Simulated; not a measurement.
Crystal: NbC (Niobocarbide).

```xyz
2
Lattice="0.0000 2.2346 2.2346 2.2346 0.0000 2.2346 2.2346 2.2346 0.0000" Properties=species:S:1:pos:R:3 pbc="T T T"
Nb    0.0000    0.0000    0.0000
C     2.2346    2.2346    2.2346
```

Base run:

| Quantity | Value |
| --- | --- |
| Program | unnamed code |
| Functional | LDA |
| Potentials or basis | built-in PAW |
| Cutoff | 420 eV (not typed: the program's choice for these potentials) |
| k mesh | 10 × 10 × 10 |
| Occupations | gaussian, width 0.02 eV |
| Spin | no spin polarisation |

Its results: band gap on the k mesh none (metal or under the smearing width); pressure -9.0 GPa.

Question: The run is repeated on the same cell with these changes: functional from LDA to PBEsol; occupations from gaussian, width 0.02 eV to gaussian, width 0.05 eV. What comes out?

Answer: Band gap on the k mesh none (metal or under the smearing width); pressure -4.1 GPa.

Caveats: the PAW data sets come from PBE, with cores solved anew for the run's functional, which leaves a small shift of forces and pressure.

Wall times with 2 atoms in the input: PBEsol single point, 0.61 s; LDA single point, 0.77 s. They ran on 2 threads of Intel Xeon Platinum 8488C (Sapphire Rapids). The times give a sense of scale, and aren't a controlled comparison. The hosts were shared, and the program was a development build.
